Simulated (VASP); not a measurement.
A run of VASP 6.6.1:

Contents of INCAR:

```
PREC     = Accurate       # precision mode
ENCUT    = 600            # plane-wave cutoff, eV
EDIFF    = 1E-6           # SCF threshold, eV
ISMEAR   = 0              # smearing method
SIGMA    = 0.03           # smearing width, eV
LREAL    = F              # projectors in reciprocal space
LASPH    = T              # aspherical terms in the spheres
NELM     = 80             # most SCF steps
ALGO     = Normal         # electronic algorithm
ISIF     = 3              # what is computed and relaxed
LWAVE    = F              # write WAVECAR
LCHARG   = F              # write CHGCAR
GGA      = CA             # functional
IBRION   = 2              # ionic algorithm
NSW      = 90             # ionic steps
EDIFFG   = -0.01          # ionic threshold
LATTICE_CONSTRAINTS= .TRUE. .TRUE. .FALSE.
KPAR     = 4
```

Contents of KPOINTS:

```
Automatic mesh
0
Gamma
  9 9 1
```

The input POSCAR:

```
Bi2Te3
1.0
    4.3860000000      0.0000000000      0.0000000000
   -2.1930000000      3.7983874200      0.0000000000
    0.0000000000      0.0000000000     35.7187570000
Te Bi
6 4
Direct
    0.0000000000      0.0000000000      0.2519684500
    0.6666666700      0.3333333300      0.3576984800
    0.3333333300      0.6666666700      0.4634285100
    0.6666666700      0.3333333300      0.5365714900
    0.3333333300      0.6666666700      0.6423015200
    0.0000000000      0.0000000000      0.7480315500
    0.3333333300      0.6666666700      0.3007778800
    0.0000000000      0.0000000000      0.4146190900
    0.0000000000      0.0000000000      0.5853809100
    0.6666666700      0.3333333300      0.6992221200
```

Potentials or basis: VASP PAW LDA potentials, release 64 (Te, Bi_d).

Command:

```console
$ cat potpaw_LDA.64/Te/POTCAR potpaw_LDA.64/Bi_d/POTCAR > POTCAR
$ mpirun -np 4 vasp_std > vasp.out
```

Hardware: 4 MPI ranks on Intel(R) Xeon(R) 6975P-C (Granite Rapids), with other jobs on the host.

Question: How long does it take, and how much memory?

Answer: Run time: 41 min on 4 MPI ranks on Intel(R) Xeon(R) 6975P-C (Granite Rapids), with other jobs on the host, peak memory 0.88 GiB a rank. Counts: scf iterations 286, k points 12, ion steps 41.
